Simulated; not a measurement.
# CuO (P1): notebook, part 2 of 2

The steps go on from the part before.

**10. Band structure, r2SCAN+U**

The input, input.yaml:

```yaml
crystal:
  lattice:
    - [0.0, 2.11656, 2.11656]
    - [2.11656, 0.0, 2.11656]
    - [2.11656, 2.11656, 0.0]
  atoms:
    - { symbol: Cu, position: [0.02949772, 0.02810087, 0.90802599] }
    - { symbol: O, position: [0.47050228, 0.47189913, 0.59197401] }
hamiltonian:
  xc: r2scan
  pseudopotentials: { kind: paw }
  hubbard: { sites: [{ species: Cu, l: d, u_eff: 4.5 }] }
kpoints:
  mp_grid: { grid: [11, 11, 11] }
  band_path:
    path:
      - [[0.0, 0.0, 0.0], [0.5, 0.0, 0.5], [0.5, 0.25, 0.75], [0.375, 0.375, 0.75], [0.0, 0.0, 0.0], [0.5, 0.5, 0.5], [0.625, 0.25, 0.625], [0.5, 0.25, 0.75], [0.5, 0.5, 0.5], [0.375, 0.375, 0.75]]
      - [[0.625, 0.25, 0.625], [0.5, 0.0, 0.5]]
    npoints: 14
scf:
  occupations: { method: fermi_dirac, width: 0.05 }
  n_extra_bands: 6
output:
  forces: true
  stress: true
  eigenvalues: true
  fatbands: false
```

Potentials or basis: built-in PAW.

Command:

```
dft run input.yaml --threads 2 --pin off --max-ram 5632MiB --backend cpu --events-out ev --progress --plain --runs-dir out
```

The program printed:

```text
Warning: RAYON_NUM_THREADS=2 ignored (pool sized by the plan → 2); use --threads N
Cu: projections on atomic orbitals take those of the free atom [Ne] 3s2 3p6 3d10 4s1, of charge +0.00 (hamiltonian.pseudopotentials.projection_atoms); the dataset's partial waves leave at most 2.0e-6 of an orbital's norm unspanned inside its sphere
O: projections on atomic orbitals take those of the free atom [He] 2s2 2p4, of charge +0.00 (hamiltonian.pseudopotentials.projection_atoms); the dataset's partial waves leave at most 1.9e-8 of an orbital's norm unspanned inside its sphere
scf.n_extra_bands = 6 over 13 filled bands (N_el = 25.0): the run solves 19 bands
Engine: dft, aarch64-unknown-linux-gnu
Pseudopotentials: kind: paw
Pseudopotential: Cu, paw, valence charge 19, recommended cutoff 500 eV (meta_gga), Cu.paw
Pseudopotential: O, paw, valence charge 6, recommended cutoff 500 eV (meta_gga), O.paw
Functional definition: r2SCAN
  parameter k0 = 0.174
  parameter k1 = 0.065
[... 54 lines left out ...]
  E_smearing   = -0.018677  (= −TS)
  E_closure    = -0.000000  (closes the sum)
  Σ components = -7196.850192   (vs F -7196.850192, Δ=0.00e0)
--- Forces (eV/Å), atoms counted from 1 ---
  atom   1  Cu     0.74474786     0.68713489    -0.51127337
  atom   2  O     -0.74480113    -0.68718947     0.51133118
  max |Σ_I F_I| component: 5.78e-5 eV/Å
--- Stress (GPa, compression-positive) ---
       14.551650      -4.470720       3.800908
       -4.470721      13.736807       3.628043
        3.800910       3.628044      11.083599
  P = ⅓ Tr σ = 13.1240 GPa (131.240 kbar)
--- Band table (eV; the first three rows and the last of 666) ---
  k-point 0: bands = ["-102.6642", "-58.5593", "-58.5397", "-58.4337", "-8.1749", "7.2534", "7.2688", "7.5544", "8.5920", "8.6534", "11.5023", "11.9229", "11.9668", "14.7666", "30.5524", "31.8080", "31.9291", "32.5920", "35.8209"]
  k-point 1: bands = ["-102.6641", "-58.5594", "-58.5399", "-58.4349", "-8.0986", "7.1572", "7.1779", "7.3936", "8.6215", "8.6728", "11.0914", "12.0499", "12.0928", "15.3956", "28.9642", "31.5514", "31.6638", "33.5401", "35.1401"]
  k-point 2: bands = ["-102.6640", "-58.5599", "-58.5404", "-58.4381", "-7.8883", "6.8676", "6.9139", "6.9624", "8.7157", "8.7491", "10.4935", "12.3694", "12.4078", "16.6582", "26.7364", "30.5846", "30.6656", "33.9664", "35.0248"]
  k-point 665: bands = ["-102.6646", "-58.5719", "-58.5460", "-58.4375", "-7.0805", "4.7545", "6.6592", "7.6150", "8.9138", "9.0382", "9.8112", "11.7681", "12.3525", "20.3786", "22.6127", "27.1728", "29.5628", "34.5958", "37.5220"]
Occupation matrices written to <dir>
```

occupation_matrices:

```text
# The occupation matrices of the corrected shells as a run of the program 0.0.0 ended. An entry of
# hamiltonian.hubbard.sites starts from them by `starting_ns: <path of this file>`, where that key's refused
# combinations let it.
# Free energy -7196.850192 eV.
# projection_atom_Cu: [Ne] 3s2 3p6 3d10 4s1
# projection_atom_O: [He] 2s2 2p4
format: dft-occupation-matrices/1
state: converged
spin: unpolarized
projectors: all-electron-ortho-atomic
projection_frame: null
lattice: # Å
  - [0.0, 2.11656, 2.11656]
  - [2.11656, 0.0, 2.11656]
  - [2.11656, 2.11656, 0.0]
atoms: # fractions of the lattice vectors
  - {symbol: Cu, position: [0.02949772, 0.02810087, 0.90802599]}
  - {symbol: O, position: [0.47050228, 0.47189913, 0.59197401]}
sites: # a site counts the atoms from 0
  - {site: 0, l: d, shell: 3, starting_ns: [{spin: up, occupation_matrix: site0_d}]} # 9.506 electrons, filled orbitals 5
occupation_matrices: # on the real harmonics m = 0, +1, -1, ... of the Cartesian axes; of spinors up first
  site0_d:
    matrix:
      - [0.8945755777071264, 0.007621836791264092, 0.0074442324461462634, 0.000672231774773899, -0.01688405805445092]
      - [0.007621836791264092, 0.9899524885364268, 0.0008373872547190532, 0.013264004558305008, 0.0009953644877558922]
      - [0.0074442324461462634, 0.0008373872547190532, 0.9902883102309856, -0.012907460804333736, 0.000961751123303008]
      - [0.000672231774773899, 0.013264004558305008, -0.012907460804333736, 0.8894072441557596, 2.9322941389125857e-5]
      - [-0.01688405805445092, 0.0009953644877558922, 0.000961751123303008, 2.9322941389125857e-5, 0.9887754682312027]
```

It took 41 s on 2 threads of Arm Neoverse V1, shared host; peak memory 0.7 GiB.

What came out:

```yaml
Free_energy: -7196.8502 eV
Pressure: 13.1 GPa
Largest_force: 1.135 eV/Å
Band_gap_on_the_k_mesh: none (metal or under the smearing width)
```

Forces in eV/Å, atoms in the order of the input:
```
Cu   0.745  0.687 -0.511
O   -0.745 -0.687  0.511
```

Stress tensor (GPa, compression positive):
```
14.55 -4.47  3.80
-4.47 13.74  3.63
 3.80  3.63 11.08
```

Levels at the corners of the path, in eV from the Fermi level:
| point | band 9 | band 10 | band 11 | band 12 | band 13 | band 14 | band 15 | band 16 | band 17 | band 18 |
| --- | --- | --- | --- | --- | --- | --- | --- | --- | --- | --- |
| Γ | -3.53 | -3.46 | -0.62 | -0.19 | -0.15 | 2.65 | 18.43 | 19.69 | 19.81 | 20.47 |
| X | -2.92 | -2.85 | -2.25 | -1.54 | -1.45 | 6.75 | 12.56 | 12.70 | 18.21 | 19.72 |
| W | -2.91 | -2.70 | -2.34 | -1.96 | -0.46 | 8.76 | 12.28 | 12.35 | 15.65 | 23.74 |
| K | -3.02 | -2.78 | -2.36 | -1.26 | -0.32 | 8.38 | 11.57 | 12.36 | 17.42 | 20.72 |
| Γ | -3.53 | -3.46 | -0.62 | -0.19 | -0.15 | 2.65 | 18.43 | 19.69 | 19.81 | 20.47 |
| L | -3.14 | -3.06 | -2.29 | -0.26 | 0.55 | 7.82 | 10.63 | 16.31 | 16.73 | 21.49 |
| U | -3.50 | -2.97 | -2.45 | -1.84 | -0.30 | 8.25 | 11.93 | 12.44 | 18.10 | 20.20 |
| W | -2.91 | -2.70 | -2.34 | -1.96 | -0.46 | 8.76 | 12.28 | 12.35 | 15.65 | 23.74 |
| L | -3.14 | -3.06 | -2.29 | -0.26 | 0.55 | 7.82 | 10.63 | 16.31 | 16.73 | 21.49 |
| K | -3.02 | -2.78 | -2.36 | -1.26 | -0.32 | 8.38 | 11.57 | 12.36 | 17.42 | 20.72 |
| U | -3.50 | -2.97 | -2.45 | -1.84 | -0.30 | 8.25 | 11.93 | 12.44 | 18.10 | 20.20 |
| X | -2.92 | -2.85 | -2.25 | -1.54 | -1.45 | 6.75 | 12.56 | 12.70 | 18.21 | 19.72 |

Eigenvalues of the final occupation matrices:
| site | spin | trace | eigenvalues |
| --- | --- | --- | --- |
| site 1 | 1 | 4.75 | 0.89 0.89 0.99 0.99 0.99 |

Caveat: an odd number of electrons without spin polarisation forces a metal; a magnetic or distorted state may lie lower; the run has no spin polarisation; U without spin polarisation on a metal has little footing; the PAW data sets come from PBE, with cores solved anew for the run's functional, which leaves a small shift of forces and pressure.
